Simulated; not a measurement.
# TaS2: response to strain, part 2 of 2

Aim: deform TaS2 (zz strain of -3 %) and compute stress, forces and field gradients with LAPW, PAW and all-electron datasets made for the crystal.

DFT PBE; a database cell (COD). «Crystal datasets» are all-electron PAW datasets made for this crystal. The steps go on from the part before.

### Step 5. All-electron PAW on datasets made for the crystal

The input, input.yaml:

```yaml
crystal:
  lattice:
    - [3.3140007846, 0.0, 0.0]
    - [-1.6570003923, 2.8700088676, 0.0]
    - [0.0, 0.0, 11.73409]
  atoms:
    - { symbol: Ta, position: [0.0, 0.0, 0.25] }
    - { symbol: Ta, position: [0.0, 0.0, 0.75] }
    - { symbol: S, position: [0.3333333333, 0.6666666667, 0.1212] }
    - { symbol: S, position: [0.6666666667, 0.3333333333, 0.6212] }
    - { symbol: S, position: [0.3333333333, 0.6666666667, 0.3788] }
    - { symbol: S, position: [0.6666666667, 0.3333333333, 0.8788] }
kpoints:
  mp_grid: { grid: [7, 7, 2] }
scf:
  occupations: { method: fermi_dirac, width: 0.01 }
hamiltonian:
  xc: pbe
  pseudopotentials: { kind: all_electron, datasets: crystal }
output:
  forces: true
  stress: true
  eigenvalues: true
  efg: { contact_densities: true }
```

Command:

```bash
$ dft run input.yaml --threads 2 --pin off --max-ram 8192MiB --backend cpu --events-out ev --progress --plain --runs-dir out
```

What it wrote:

```text
hamiltonian.pseudopotentials.datasets: crystal makes datasets for this crystal and solves the spheres of its atoms anew in each pass: cutoff 420.0 eV, the density's 1680.0 eV; for an error of 0.50 meV an atom under PBE, 3.0 meV for the cell; an energy difference from a run of another recipe may be off by several times the error for the cell, under r2SCAN by more, where some 0.1 meV an atom stays at smaller errors; S in spheres of 1.058 Å, 6 of its electrons in bands; Ta in spheres of 1.376 Å, 27 of its electrons in bands
band count auto-derived: 51 (N_el = 78.0; filled up to band 39; 47 by the electrons, moments and atoms)
Ta: output.efg is read without spin–orbit coupling, which moves field gradients at and beside such atoms by some per cent and up to a factor of two; PAW files take it under magnetization.noncollinear and magnetization.spin_orbit
Engine: dft
Pseudopotentials: kind: all_electron
Pseudopotential: Ta, paw, valence charge 27, recommended cutoff 420 eV (normal), Koelling and Harmon's equation, gaussian nucleus
Pseudopotential: S, paw, valence charge 6, recommended cutoff 420 eV (normal), Koelling and Harmon's equation, gaussian nucleus
Functional definition: PBE
  parameter kappa = 0.804
  parameter beta = 0.06672455060314922
  exchange = pbe_x(kappa = kappa, mu = beta*pi^2/3)
  correlation = pbe_c(beta = beta)
Crystal: 6 atoms, lattice volume = 111.605 Å³
Basis set: ecut = 420 eV, 2211 PW (Γ), exchange–correlation on 48×48×160 points (8 copies of the dense FFT grid, shifted against one another)
Bands: 51, of which v1, the nominal top of the filled ones, is band 39 counted from 1 (38 counted from 0)
Symmetry: 24 space group operations
Space group: P63/mmc (ITA 194), of the structure as read, at distance tolerance 4.8e-5 Å
k-points: 16 of 98
Non-local potential: Ta, projectors of the file, l = 0: 2, l = 1: 2, l = 2: 1, l = 3: 2
Non-local potential: S, projectors of the file, l = 0: 1, l = 1: 1, l = 2: 2
PAW form: soft (Blöchl's): semilocal exchange-correlation on the pseudo side does not see the compensation charge
PAW one-centre angular grid: Ta, 590 points (default); XC on its mesh's 1823 points in the sphere
PAW one-centre angular grid: S, 110 points (default); XC on its mesh's 1901 points in the sphere
Initial density: superposition of atomic densities (neutral atoms: chi_scale 0, normalization atom)
Initial wavefunctions: pseudopotential atomic-orbital guess
Functional: x = pbe(κ = 0.804, μ = 0.2195149727645171), c = pbe(β = 0.06672455060314922)
iter 1 solved again at ethr=1.51e-2 eV; its pass at ethr=1.00e-1 eV (dr2=1.17e1 eV) is discarded
SCF iter   1: F=—  HF=-892598.001550 eV  |F-HF|=—  |Δ(HF+E_count)|=         —  Δρ=7.66e-2  dr2=1.10e1  ethr=1.51e-2  ⟨swp⟩=2.5  Hψ=4131  notcnv=0
preconditioner: auto → LDOS  [insulator: Δε(μ)=0.100 eV  Ē_g=16.080 eV  σ=0.010 eV  W_gap=0.68  n_scr=38 (ndim 8)  ℏωp=27.7 eV  f_vac=0.011  D(μ)=2.83/eV (n_scr^D=8)  ε∞_Penn≈4.0  β→1.0]
SCF iter   2: F=—  HF=-892595.728196 eV  |F-HF|=—  |Δ(HF+E_count)|=    2.27e0  Δρ=5.00e-2  dr2=2.76e0  ethr=1.41e-2  ⟨swp⟩=3.8  Hψ=2142  notcnv=0  defer=2
SCF iter   3: F=—  HF=-892595.103414 eV  |F-HF|=—  |Δ(HF+E_count)|=   6.25e-1  Δρ=1.37e-2  dr2=3.16e-1  ethr=3.54e-3  ⟨swp⟩=3.4  Hψ=2099  notcnv=0  defer=4
iter 4 solved again at ethr=1.22e-5 eV; its pass at ethr=4.05e-4 eV (dr2=9.50e-3 eV) is discarded
SCF iter   4: F=—  HF=-892595.022025 eV  |F-HF|=—  |Δ(HF+E_count)|=   8.14e-2  Δρ=3.81e-3  dr2=9.22e-3  ethr=1.22e-5  ⟨swp⟩=4.1  Hψ=3984  notcnv=0  defer=12
SCF iter   5: F=—  HF=-892595.018929 eV  |F-HF|=—  |Δ(HF+E_count)|=   3.10e-3  Δρ=1.51e-3  dr2=1.92e-3  ethr=1.18e-5  ⟨swp⟩=3.4  Hψ=2088  notcnv=0  defer=6
SCF iter   6: F=—  HF=-892595.022654 eV  |F-HF|=—  |Δ(HF+E_count)|=   3.72e-3  Δρ=3.82e-4  dr2=7.28e-5  ethr=2.46e-6  ⟨swp⟩=3.6  Hψ=2016  notcnv=0  defer=8
SCF iter   7: F=—  HF=-892595.023034 eV  |F-HF|=—  |Δ(HF+E_count)|=   3.79e-4  Δρ=9.78e-5  dr2=7.24e-6  ethr=9.34e-8  ⟨swp⟩=3.3  Hψ=1927  notcnv=0  defer=5
SCF iter   8: F=—  HF=-892595.023039 eV  |F-HF|=—  |Δ(HF+E_count)|=   5.57e-6  Δρ=1.58e-5  dr2=1.59e-7  ethr=9.29e-9  ⟨swp⟩=3.3  Hψ=1679  notcnv=0  defer=5
SCF iter   9: F=-892595.023039 eV  HF=-892595.023039 eV  |F-HF|=1.16e-9  |Δ(HF+E_count)|=   1.28e-7  Δρ=3.06e-6  dr2=9.64e-9  ethr=2.04e-10  ⟨swp⟩=3.3  Hψ=1723  notcnv=0  defer=4
SCF 1 converged in 9 iterations: F = -892595.023040 eV  dr2 = 9.64e-9
  Residual-converged pass: ⟨swp⟩=3.0  Hψ=1503  notcnv=0  max |occ|·‖R‖ = 6.6e-6 eV (tolerance 6.7e-6 eV)  dr2=9.82e-9  dr2_onsite=3.41e-9  max |Δocc| = 2.0e-11
SCF converged after 9 iterations
Free energy (F): -892595.023040 eV
Harris-Foulkes:  -892595.023040 eV  (|F-HF|=1.16e-9)
Internal energy: -892595.022146 eV  (E = F + TS)
E sigma→0 (E₀):  -892595.022593 eV
Entropy (-TS):   -0.000894 eV (-0.149 meV/atom)
Past the cutoff: the bands carry plane waves up to 1.75 times it, of which those up to 1.5 times it add -0.000290 eV an atom, each by itself; the spheres take 0.000199 eV an atom off the energy for waves past 1.75 times it
By the cutoff:   a pressure is off by up to 0.006 GPa (1.2 times the spheres' own share and the shells' term, over an atom's volume, and 0.004 GPa: a bound that held against runs at twice the plane waves)
Past the cutoffs: a stress includes 0.0006 GPa for waves and charges beyond them, in addition to the slope of what the spheres take
In the spheres:  the bands' charges fall short by 1.4e-6 e at most (sound up to 1e-3)
Fermi energy:    12.828439 eV
--- Per-component energies (eV) ---
  The terms above E_closure are by the made datasets' own strengths, without shells solved beside the bands.
--- Forces (eV/Å), atoms counted from 1 ---
  atom   1  Ta     0.00000000     0.00000000     0.00000000
  atom   2  Ta     0.00000000    -0.00000000     0.00000000
  atom   3  S     -0.00000000    -0.00000000    -0.94303438
  atom   4  S      0.00000000     0.00000000    -0.94303438
  atom   5  S     -0.00000000    -0.00000000     0.94303438
  atom   6  S     -0.00000000     0.00000000     0.94303438
  max |Σ_I F_I| component: 1.73e-17 eV/Å
--- Stress (GPa, compression-positive) ---
        5.820147       0.000000       0.000000
       -0.000000       5.820147       0.000000
        0.000000       0.000000      11.494317
  P = ⅓ Tr σ = 7.7115 GPa (77.115 kbar)
--- PAW observables at the nuclei: V_zz in 10²¹ V/m², potentials from the cell's mean, atoms counted from 1 ---
  atom   1  Ta V_zz =   -16.902331   η = 0.0000   by run symmetry: allowed
            electrostatic potential = -14488.772646 V   contact ρ = 8150597.671988 e/Å³
  atom   2  Ta V_zz =   -16.902331   η = 0.0000   by run symmetry: allowed
            electrostatic potential = -14488.772646 V   contact ρ = 8150597.671988 e/Å³
  atom   3  S  V_zz =    -4.074319   η = 0.0000   by run symmetry: allowed
            electrostatic potential = -1638.052785 V   contact ρ = 19787.096817 e/Å³
  atom   4  S  V_zz =    -4.074319   η = 0.0000   by run symmetry: allowed
            electrostatic potential = -1638.052785 V   contact ρ = 19787.096817 e/Å³
  atom   5  S  V_zz =    -4.074319   η = 0.0000   by run symmetry: allowed
            electrostatic potential = -1638.052785 V   contact ρ = 19787.096817 e/Å³
  atom   6  S  V_zz =    -4.074319   η = 0.0000   by run symmetry: allowed
            electrostatic potential = -1638.052785 V   contact ρ = 19787.096817 e/Å³
--- Band table (eV; the first three rows and the last of 16) ---
  k-point 0: bands = ["-55.0034", "-55.0034", "-21.5737", "-21.5735", "-21.4372", "-21.4372", "-21.4372", "-21.4372", "-6.8546", "-6.8546", "-6.8195", "-6.8195", "-6.8195", "-6.8195", "-6.8194", "-6.8194", "-6.8185", "-6.8185", "-6.8050", "-6.8050", "-6.8050", "-6.8050", "-1.6466", "-1.3329", "-0.0310", "0.5710", "6.3971", "7.7826", "10.0826", "10.0826", "10.1312", "10.1312", "10.2744", "11.3106", "11.3106", "11.3519", "11.3519", "12.8956", "13.6358", "14.7450", "15.9902", "15.9902", "16.2568", "16.2568", "16.2869", "16.2869"]
  k-point 1: bands = ["-55.0034", "-55.0034", "-21.5736", "-21.5736", "-21.4372", "-21.4372", "-21.4372", "-21.4372", "-6.8546", "-6.8546", "-6.8195", "-6.8195", "-6.8195", "-6.8195", "-6.8194", "-6.8194", "-6.8185", "-6.8185", "-6.8050", "-6.8050", "-6.8050", "-6.8050", "-1.5119", "-1.5119", "0.2847", "0.2847", "6.9767", "6.9767", "10.1063", "10.1063", "10.1063", "10.1063", "11.3320", "11.3320", "11.3320", "11.3320", "11.4515", "11.4515", "14.4431", "14.4431", "16.0674", "16.0674", "16.0674", "16.0674", "16.4142", "16.4142"]
  k-point 2: bands = ["-55.0006", "-55.0006", "-21.5613", "-21.5611", "-21.5013", "-21.5013", "-21.4517", "-21.4517", "-6.8504", "-6.8503", "-6.8232", "-6.8232", "-6.8217", "-6.8217", "-6.8177", "-6.8177", "-6.8152", "-6.8152", "-6.8071", "-6.8070", "-6.8054", "-6.8054", "-1.3545", "-1.0455", "0.0701", "0.6188", "6.7361", "8.0971", "9.3127", "9.4088", "9.7275", "10.3293", "10.4057", "10.6483", "10.8560", "10.9653", "11.3638", "12.7497", "13.4081", "13.9051", "15.8605", "16.0292", "16.0951", "16.3305", "16.3377", "16.5712"]
  k-point 15: bands = ["-54.9868", "-54.9868", "-21.7078", "-21.7078", "-21.6122", "-21.6122", "-21.5020", "-21.5020", "-6.8412", "-6.8412", "-6.8300", "-6.8300", "-6.8229", "-6.8229", "-6.8134", "-6.8134", "-6.8125", "-6.8125", "-6.8105", "-6.8105", "-6.8060", "-6.8060", "0.4558", "0.4558", "0.8041", "0.8041", "7.6581", "7.6581", "7.7114", "7.7114", "8.9488", "8.9488", "9.3604", "9.3604", "9.9661", "9.9661", "11.2160", "11.2160", "13.2377", "13.2377", "15.5379", "15.5379", "16.9879", "16.9879", "17.8843", "17.8843"]
```

Wall time 10 s (2 threads of Intel Xeon Platinum 8488C (Sapphire Rapids), shared host); peak memory 0.92 GiB.

Read from it: pressure 7.71 GPa; no gap; largest force 0.943 eV/Å; Vzz Ta1 -16.90 (η = 0.00), S3 -4.07 (η = 0.00) (10²¹ V/m²).

### Step 6. Side by side

Stress (GPa, compression positive):

| method | xx | yy | zz | yz | xz | xy |
| --- | --- | --- | --- | --- | --- | --- |
| LAPW | 5.82 | 5.82 | 11.50 | 0.00 | 0.00 | 0.00 |
| PAW | 5.80 | 5.80 | 11.49 | 0.00 | 0.00 | 0.00 |
| crystal datasets | 5.82 | 5.82 | 11.49 | 0.00 | 0.00 | 0.00 |

Forces (eV/Å):

| atom | LAPW x | LAPW y | LAPW z | PAW x | PAW y | PAW z | crystal datasets x | crystal datasets y | crystal datasets z |
| --- | --- | --- | --- | --- | --- | --- | --- | --- | --- |
| Ta1 | 0.000 | 0.000 | 0.000 | 0.000 | 0.000 | 0.000 | 0.000 | 0.000 | 0.000 |
| Ta2 | 0.000 | 0.000 | 0.000 | 0.000 | 0.000 | 0.000 | 0.000 | 0.000 | 0.000 |
| S3 | 0.000 | 0.000 | -0.943 | 0.000 | 0.000 | -0.944 | 0.000 | 0.000 | -0.943 |
| S4 | 0.000 | 0.000 | -0.943 | 0.000 | 0.000 | -0.944 | 0.000 | 0.000 | -0.943 |
| S5 | 0.000 | 0.000 | 0.943 | 0.000 | 0.000 | 0.944 | 0.000 | 0.000 | 0.943 |
| S6 | 0.000 | 0.000 | 0.943 | 0.000 | 0.000 | 0.944 | 0.000 | 0.000 | 0.943 |

```
          method  pressure (GPa)  largest force (eV/Å)  Vzz Ta1 (10²¹ V/m²)  Vzz S3 (10²¹ V/m²)  SCF cycles, all passes
            LAPW            7.71                 0.943                    –                   –                       8
             PAW            7.70                 0.944               -17.52               -4.08                       6
crystal datasets            7.71                 0.943               -16.90               -4.07                       9
```

### Step 7. Results

The summary covers parts 1 to 2.

```
                                 quantity                                           value
                                 pressure  LAPW 7.71, PAW 7.70, crystal datasets 7.71 GPa
largest shear or deviatoric stress (LAPW)                                        3.78 GPa
```

In words: The largest part of the stress beyond the pressure is 3.78 GPa in size, in the zz component; the atoms are carried along and not relaxed. No run of the undeformed cell stands beside it, so the pressure holds what the given cell had before the change. PAW: stress within 0.03 GPa of LAPW, forces within 1 meV/Å. Crystal datasets: stress within 0.01 GPa of LAPW, forces within 1 meV/Å. Spin-orbit coupling is left out, though the cell holds Ta; in elements this heavy it can shift bands and gaps by tenths of an eV.
